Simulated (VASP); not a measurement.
Si2N2O, 10 atoms in the cell. Symmetry: Cmc2_1, No. 36, orthorhombic system. The conventional cell has a = 8.867 Å, b = 5.487 Å, c = 4.835 Å, α = 90.00°, β = 90.00°, γ = 90.00°. Around Si (site symmetry 1) lie 1 O at 1.62 Å and 3 N at 1.71 to 1.72 Å. Around N (site symmetry 1) lie 3 Si at 1.71 to 1.72 Å. Around O (site symmetry m) lie 2 Si at 1.62 Å. The cell comes from a database or a generator and needn't be the stable form of this composition.

```yaml
Program: VASP 6.6.1
Task: Born charges and dielectric tensor
Functional: LDA
Potentials_or_basis: VASP PAW LDA potentials, release 64 (Si, N, O)
Cutoff: 600 eV
k_mesh: 2 × 2 × 2
Occupations: gaussian, width 0.02 eV
Spin: no spin polarisation
Further_INCAR_settings: ALGO = Normal; EDIFF = 1e-08; IBRION = 8; NSW = 1
```

Potentials or basis: VASP PAW LDA potentials, release 64 (Si, N, O).

The run is started by

```console
$ cat potpaw_LDA.64/Si/POTCAR potpaw_LDA.64/N/POTCAR potpaw_LDA.64/O/POTCAR > POTCAR
$ mpirun -np 1 vasp_std > vasp.out
```

Hardware: 1 thread of Intel(R) Xeon(R) Platinum 8488C (Sapphire Rapids) (shared host).

Task: Estimate the wall time of this run.

Result: Wall time 19 min on 1 thread of Intel(R) Xeon(R) Platinum 8488C (Sapphire Rapids), with other jobs on the host, peak memory 0.35 GiB. Counts: scf iterations 262, k points 6.
